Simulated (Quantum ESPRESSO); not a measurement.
TiRh:

```xyz
2
Lattice="2.9880 0.0000 0.0000 0.0000 2.9880 0.0000 0.0000 0.0000 3.3500" Properties=species:S:1:pos:R:3 pbc="T T T"
Rh    0.0000    0.0000    0.0000
Ti    1.4940    1.4940    1.6750
```

```yaml
Program: Quantum ESPRESSO 7.5
Task: single point
Functional: PBEsol
Potentials_or_basis: GBRV 1.5 PBEsol
Cutoff: 612 eV
Density_cutoff: 4898 eV
k_mesh: 9 × 9 × 8
Occupations: fermi-dirac, width 0.05 eV
Spin: no spin polarisation
```

On this cell: pressure -6.7 GPa; largest force under 0.003 eV/Å; band gap on the k mesh none (metal or under the smearing width).

The same run follows on a disturbed copy (atoms moved at random, drawn with an rms of 0.05 Å):

```xyz
2
Lattice="2.9880 0.0000 0.0000 0.0000 2.9880 0.0000 0.0000 0.0000 3.3500" Properties=species:S:1:pos:R:3 pbc="T T T"
Rh   -0.0199    0.0004    0.0289
Ti    1.4587    1.4967    1.7051
```

Question: What does the disturbed cell give?

Answer: The energy (extrapolated to zero smearing) moves by +0.2 meV/atom; pressure -6.7 GPa; largest force 0.057 eV/Å; band gap on the k mesh none (metal or under the smearing width).

Forces in eV/Å, atoms in the order of the input:
```
Rh  -0.056  0.008  0.005
Ti   0.056 -0.008 -0.005
```

Stress tensor (GPa, compression positive):
```
-7.69  0.00  0.00
 0.00 -7.67  0.00
 0.00  0.00 -4.70
```

Run times: of two timed runs behind this (PBEsol single point; inputs of 2 atoms), the shorter took 19 s of wall time and the longer 61 s, on 2 MPI ranks of Arm Neoverse V2. Launch command of the longer: `OMP_NUM_THREADS=1 mpirun -n 2 pw.x -nk 2 -in pw.in > pw.out`. The hosts were shared with other jobs.
